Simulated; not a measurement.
A run of the program:

input.yaml

```yaml
crystal:
  lattice:
    - [1.5136240179, 0.8738912342, 4.9555283065]
    - [-1.5136240179, 0.8738912342, 4.9555283065]
    - [0.0, -1.7477824684, 4.9555283065]
  atoms:
    - { symbol: Ti, position: [0.25076658, 0.25076658, 0.25076658] }
    - { symbol: Ti, position: [0.74923342, 0.74923342, 0.74923342] }
    - { symbol: "N", position: [0.5, 0.5, 0.5] }
    - { symbol: C, position: [0.0, 0.0, 0.0] }
hamiltonian:
  xc: { exchange: r2scan, correlation: r2scan, exx: { coeff: 0.25 } }
  pseudopotentials: { kind: paw }
kpoints:
  mp_grid: { grid: [6, 6, 6] }
scf:
  occupations: { method: fermi_dirac, width: 0.05 }
output:
  forces: true
  stress: true
  eigenvalues: true
  write_density: true
  write_potential: true
  elf: true
  volumetric_format: npy
```

Potentials or basis: built-in PAW.

The run is started by

```console
$ dft run input.yaml --threads 2 --pin off --max-ram 5632MiB --backend cpu --events-out ev --progress --plain --runs-dir out
```

Hardware: 2 threads of AMD EPYC 9R45 96-Core Processor (Zen 5), on a shared host.

Estimate the wall time of this run.

Run time: 29 s on 2 threads of AMD EPYC 9R45 96-Core Processor (Zen 5), with other jobs on the host, peak memory 2.3 GiB. Counts: scf iterations 36, plane waves 1033, k points 32, bands 21.
